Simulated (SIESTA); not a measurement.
AlAs:

```
As Al
1.0
     0.00000    2.83040    2.83040
     2.83040    0.00000    2.83040
     2.83040    2.83040    0.00000
As Al
1 1
Direct
  0.75000 0.75000 0.75000
  0.00000 0.00000 0.00000
```

Base run:

```yaml
Program: SIESTA 5.4.2
Functional: vdW-DF-cx
Potentials_or_basis: PseudoDojo 0.4 standard (PBE files)
Basis: DZP (energy shift 0.003 Ry; two zetas on semicore shells)
Grid_cutoff: 500 Ry
Energy_shift: 0.003 Ry
k_mesh: 8 × 8 × 8
Occupations: fermi-dirac, width 0.05 eV
Spin: no spin polarisation
```

Its results: band gap on the k mesh 1.55 eV, indirect (least direct gap 2.29 eV); pressure 2.3 GPa.

Question: The run is repeated on the same cell with these changes: functional from vdW-DF-cx to PBE; basis from DZP (energy shift 0.003 Ry; two zetas on semicore shells) to SZ (energy shift 0.003 Ry). What comes out?

Answer: Band gap on the k mesh 2.25 eV, direct; pressure 8.0 GPa.

Several settings changed at once, so the effect can't be laid on one alone.

Caveats: the basis of atomic orbitals isn't converged, which shifts pressures, moduli and gaps; the potentials were made for another functional, which shifts forces and pressure (some runs); the basis has no polarisation orbitals (some runs).

Wall time of the runs with 2 atoms in the input: PBE band structure, 6.8 s on one thread of Intel Xeon 6975P-C (Granite Rapids); vdW-DF-cx band structure, 60 s on one thread of Intel Xeon Platinum 8488C (Sapphire Rapids). Launch command of the longer: `siesta AlAs.fdf > AlAs.out 2>&1`. Each time covers all that its run computed. The hosts were shared, so the times are rough.
